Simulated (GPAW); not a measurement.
CsH:

```xyz
2
Lattice="0.0000 3.1880 3.1880 3.1880 0.0000 3.1880 3.1880 3.1880 0.0000" Properties=species:S:1:pos:R:3 pbc="T T T"
Cs    0.0000    0.0000    0.0000
H     3.1880    3.1880    3.1880
```

```yaml
Program: GPAW 26.7.0
Task: relaxation of cell and atoms
Functional: PBEsol
Potentials_or_basis: PAW data sets generated in the run's folder for this functional
Cutoff: 600 eV
Basis: pw
k_mesh: 7 × 7 × 7
Occupations: fermi-dirac, width 0.05 eV
Spin: no spin polarisation
```

At the start: pressure -0.5 GPa; volume 32.40 Å³/atom.

Task: How do energy, volume and symmetry change on relaxing?

Result: Over 3 steps the energy falls by 2.5 meV/atom and the volume is 30.58 Å³/atom (-5.6 %); space group Fm-3m (No. 225, to 0.05 Å).

Step by step:
| step | energy change (eV) | largest force (eV/Å) | pressure (GPa) | volume (Å³) |
| --- | --- | --- | --- | --- |
| 1 | 0.0000 | 0.0000 | -0.51 | 64.80 |
| 2 | -0.0004 | 0.0000 | -0.49 | 64.66 |
| 3 | -0.0051 | 0.0000 | 0.03 | 61.17 |

Final structure:
```xyz
2
Lattice="0.0000 3.1272 3.1272 3.1272 0.0000 3.1272 3.1272 3.1272 0.0000" Properties=species:S:1:pos:R:3 pbc="T T T"
Cs    0.0000    0.0000    0.0000
H     3.1272    3.1272    3.1272
```

Caveat: the real-space grid changes only in steps as the cell moves.

The PBEsol cell relaxation behind this (2 atoms in its input) needed 35 s on one thread of Arm Neoverse V1. The host was shared with other jobs, which can slow a run.
